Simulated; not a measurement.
The system is NaYbSe2.

```xyz
4
Lattice="2.0284 1.1711 6.9240 -2.0284 1.1711 6.9240 0.0000 -2.3422 6.9240" Properties=species:S:1:pos:R:3 pbc="T T T"
Yb    0.0000    0.0000   10.3860
Se    0.0000    0.0000   15.7373
Se    0.0000    0.0000    5.0347
Na    0.0000    0.0000    0.0000
```

* Program: an electronic-structure code
* Task: relaxation of cell and atoms
* Functional: PBE
* Dispersion: D3(BJ)
* Potentials or basis: built-in PAW
* Cutoff: 420 eV (not typed: the program's choice for these potentials)
* k mesh: 8 × 8 × 8
* Occupations: fermi-dirac, width 0.05 eV
* Spin: collinear spin, ferromagnetic start
* Starting moments: [1.0, 0.0, 0.0, 0.0] μB

At the start: volume 24.67 Å³/atom.

**Question.** Where does the relaxation end?

**Answer.** It ends after 6 steps and the volume is 24.25 Å³/atom (-1.7 %); space group R-3m (No. 166, to 0.05 Å); moment 0.57 μB per cell.

The path:
```tsv
step	energy change (eV)	largest force (eV/Å)	volume (Å³)
1	0.0000	0.2469	98.69
2	-0.0064	0.1804	98.30
3	-0.0136	0.0093	97.55
4	-0.0142	0.0064	97.09
5	-0.0143	0.0011	97.00
6	-0.0142	0.0011	97.00
```

Final structure:
```
Yb Se Na
1.0
     2.02935    1.17165    6.79912
    -2.02935    1.17165    6.79912
     0.00000   -2.34329    6.79912
Yb Se Na
1 2 1
Direct
  0.50000 0.50000 0.50000
  0.75525 0.75525 0.75525
  0.24475 0.24475 0.24475
  0.00000 0.00000 0.00000
```

Caveat: the plane-wave basis is chosen anew once the cell has moved, so the energies of steps on either side of that aren't comparable; without U or exact exchange the f levels are misplaced, which can close gaps and shift moments and volumes.

Cost: the PBE+D3(BJ) cell relaxation behind this (4 atoms in its input) took 1.8 min (wall time) on 2 threads of Intel Xeon Platinum 8175M (Skylake/Cascade Lake), with a peak memory of 0.74 GiB. The command was `dft run input.yaml --threads 2 --pin off --max-ram 5632MiB --backend cpu --events-out ev --progress --plain --runs-dir out`. The host was shared, so the time is rough. The program was a development build.
